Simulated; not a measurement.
**SnClF — Cl-35 nuclear quadrupole resonance**

Cell: a structure deposited in the COD whose atoms were relaxed with PBE, the cell held.

Space group Pnma (No. 62); a = 6.1260, b = 4.3650, c = 10.1360 Å.

| site | Wyckoff | site symmetry | x | y | z |
| --- | --- | --- | --- | --- | --- |
| Sn | 4c | .m. | 0.2180 | 0.2500 | 0.0867 |
| Cl | 4c | .m. | 0.4044 | 0.2500 | 0.8588 |
| F | 4c | .m. | 0.3923 | 0.2500 | 0.5193 |

One atom of each set is listed.

All values are calculated (DFT, PBE, plane waves and PAW, scalar-relativistic, 420 eV cutoff, Γ-centred 4×5×3 k-points, Fermi–Dirac smearing 0.02 eV), not measured.

Cl-35: I = 3/2, Q = -81.12 mb (year-2017 value). Static lattice, zero field.

Question: Predict the zero-field Cl-35 lines of each site.

Answer: For I = 3/2 there is one line, ν = (|C_Q|/2)(1 + η²/3)^½.

```json
{"site": "Cl", "atoms": "4", "V_zz (10²¹ V/m²)": "9.08", "C_Q (MHz)": "-17.8", "η": "0.09", "line frequencies (MHz)": "8.92"}
```

Question: And for Cl-37 (I = 3/2, Q = -63.93 mb) on Cl?

Answer: C_Q scales with Q to -14.0 MHz, with lines at 7.03 MHz.

At Cl V_zz points along its bond to Sn (within 2°).

Without spin–orbit coupling (the program notes it for Sn) the gradients can shift by some per cent, and by up to a factor of two, as the program warns.

The relaxation (4 steps) took 59 s of wall time (59 s of CPU time) and 0.72 GiB at its peak, on 1 thread of Intel Xeon Platinum 8375C CPU @ 2.90GHz (Ice Lake) (x86_64; 48 cores open to the job, memory cap 2.5 GiB, no GPU), a shared host with a load of 0.6 a core.
